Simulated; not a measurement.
## What DFT gives for Cs$_{2}$ZrCl$_{6}$

```
Zr Cs Cl
1.0
     0.00000    5.24159    5.24159
     5.24159    0.00000    5.24159
     5.24159    5.24159    0.00000
Zr Cs Cl
1 2 6
Cartesian
  0.0000 0.0000 0.0000
  2.6208 2.6208 2.6208
  7.8624 7.8624 7.8624
  2.4635 5.2416 5.2416
  5.2416 2.4635 5.2416
  8.0196 5.2416 5.2416
  5.2416 8.0196 5.2416
  5.2416 5.2416 2.4635
  5.2416 5.2416 8.0196
```

Single point with r2SCAN, no spin polarisation. Cutoff 500 eV, PAW datasets, 4×4×4 Γ-centred k mesh, gaussian filling (width 0.0114 eV).

Question: Give the Bader charges.

Answer: Bader charges in e: Cs +0.89, Zr +2.45, Cl -0.71. In the mean Zr gives up most and Cl takes most.

Question: What is the formation energy?

Answer: -2.33 eV an atom against the elements' usual phases (free molecules for gases, crystals otherwise, with no correction for O₂ or N₂), so it is bound against them; other compounds may still compete. Relaxing would lower it.

Question: Metal or insulator? Give the gap.

Answer: The gap is 4.15 eV, indirect (the least direct gap found is 4.17 eV).

Question: Describe some of the short contacts.

Answer: Zr–Cl at 2.46 Å: least valence density 0.49 e/Å³ and ELF 0.26 there. Cs–Cl at 3.71 Å: least valence density 0.05 e/Å³ and ELF 0.02 there, a closed-shell (ionic or weak) contact. These are pseudo-fields; inside the PAW spheres they differ from the all-electron ones.

Question: What is the character of the valence top and the conduction bottom?

Answer: Within 0.7 eV of the edges, the states project mainly on Cl p (98 %) below the gap and on Zr d (77 %) and Cl p (17 %) above it.

Question: Which atom feels the largest force, and which way?

Answer: The largest is on Cl5 (and as large on other atoms): 0.19 eV/Å, components (0.00, 0.19, 0.00). It makes 180° with the line to a nearest neighbour, Zr1 at 2.46 Å, pointing away from it.

Question: Is the cell too large or too small?

Answer: The pressure is 0.6 GPa (compression positive), so with the atoms held at these fractions the cell would first expand.

Origin: a database entry at a rescaled volume.

Time and hardware: the run behind this (9 atoms in its input) took 72 s (wall time) on one thread (processor not recorded). The program was a development build.
